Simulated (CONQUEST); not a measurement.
Here is a CONQUEST 1.3 calculation.

The input Conquest_input:

```
IO.Title Zr3Sn
IO.Coordinates coords.dat
IO.FractionalAtomicCoords T
IO.Iprint 2
IO.Iprint_init 1
General.NumberOfSpecies 2
General.PseudopotentialType hamann
AtomMove.TypeOfRun static
AtomMove.FullStress T
Grid.GridCutoff 120
DM.SolutionMethod diagon
Diag.MPMesh T
Diag.GammaCentred T
Diag.MPMeshX 5
Diag.MPMeshY 5
Diag.MPMeshZ 5
Diag.kT 0.00183747
minE.SCTolerance 1e-6
SC.MaxIters 100
IO.AtomChargeOutput T
%block ChemicalSpeciesLabel
1 118.710 Sn
2 91.220 Zr
%endblock
```

Contents of coords.dat:

```
   10.6391580816     0.0000000000     0.0000000000
    0.0000000000    10.6391580816     0.0000000000
    0.0000000000     0.0000000000    10.6391580816
8
  0.5020470000   0.5005160000   0.5056400000 1 T T T
  0.0002420000   0.0083440000   0.9971230000 1 T T T
  0.2578460000   0.4963570000   0.9949490000 2 T T T
  0.7521340000   0.4953490000   0.9997960000 2 T T T
  0.0139280000   0.2564860000   0.4985820000 2 T T T
  0.5050280000   0.9965270000   0.2547330000 2 T T T
  0.9896260000   0.7517420000   0.5004220000 2 T T T
  0.5070130000   0.9934180000   0.7664520000 2 T T T
```

Potentials or basis: PseudoDojo NC PBEsol, DZP, grid cutoff 120 Ha.

Command:

```console
$ OMP_NUM_THREADS=1 Conquest
```

Problem. Predict the pressure.

Solution. -2.2 GPa.

Problem. Predict the band gap on the k mesh.

Solution. None (metal or under the smearing width).

Stress tensor (GPa, compression positive):
```
-1.72  0.33 -0.02
 0.33 -2.53  0.07
-0.02  0.07 -2.24
```

Caveat: the basis of atomic orbitals isn't converged, which shifts pressures, moduli and gaps.

Run time: the PBEsol single point behind this took 3.7 min (wall time) on one thread of Intel Xeon 6975P-C (Granite Rapids). The host was shared, so the time is rough.
